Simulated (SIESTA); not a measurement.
Crystal: ZnNi.

```
Zn Ni
1.0
     2.75418    0.00000    0.00000
     0.00000    2.75418    0.00000
     0.00000    0.00000    3.21400
Zn Ni
1 1
Direct
  0.50000 0.50000 0.50000
  0.00000 0.00000 0.00000
```

| Quantity | Value |
| --- | --- |
| Program | SIESTA 5.4.2 |
| Task | single point |
| Functional | PBE |
| Potentials or basis | PseudoDojo 0.4 standard (PBE files) |
| Basis | DZP (energy shift 0.003 Ry; two zetas on semicore shells) |
| Grid cutoff | 800 Ry |
| Energy shift | 0.003 Ry |
| k mesh | 10 × 10 × 8 |
| Occupations | fermi-dirac, width 0.05 eV |
| Spin | collinear spin, ferromagnetic start |
| Starting moments | [0.0, 1.0] μB |

On this cell: pressure -2.8 GPa; largest force under 0.003 eV/Å; net moment 0.00 μB per cell; band gap on the k mesh none (metal or under the smearing width).

The same run follows on a disturbed copy (atoms moved at random, drawn with an rms of 0.05 Å):

```
Zn Ni
1.0
     2.75418    0.00000    0.00000
     0.00000    2.75418    0.00000
     0.00000    0.00000    3.21400
Zn Ni
1 1
Direct
  0.48551 0.49904 0.49422
  0.00326 0.98604 0.99205
```

Problem. What changes?

Solution. The energy (extrapolated to zero smearing) moves by +5.4 meV/atom; pressure -2.5 GPa; largest force 0.354 eV/Å; net moment 0.00 μB per cell; band gap on the k mesh none (metal or under the smearing width).

Forces on the atoms (eV/Å):
```
Zn   0.283 -0.207 -0.054
Ni  -0.280  0.211  0.054
```

Stress tensor (GPa, compression positive):
```
-2.16 -0.24 -0.06
-0.24 -2.13  0.01
-0.06  0.01 -3.07
```

Caveats: short orbitals over semicore shells can move pressures by several GPa; the valence orbitals were made in a potential fitted to the semicore shell under them, which widens gaps by tenths of an eV or more; the basis of atomic orbitals isn't converged, which shifts pressures, moduli and gaps.

Time and hardware: of two timed runs behind this (PBE single point; inputs of 2 atoms), the shorter took 2.4 min of wall time and the longer 2.5 min, on one thread of Intel Xeon at 2.7 GHz. Launch command of the longer: `siesta ZnNi.fdf > ZnNi.out 2>&1`. The hosts were shared with other jobs.
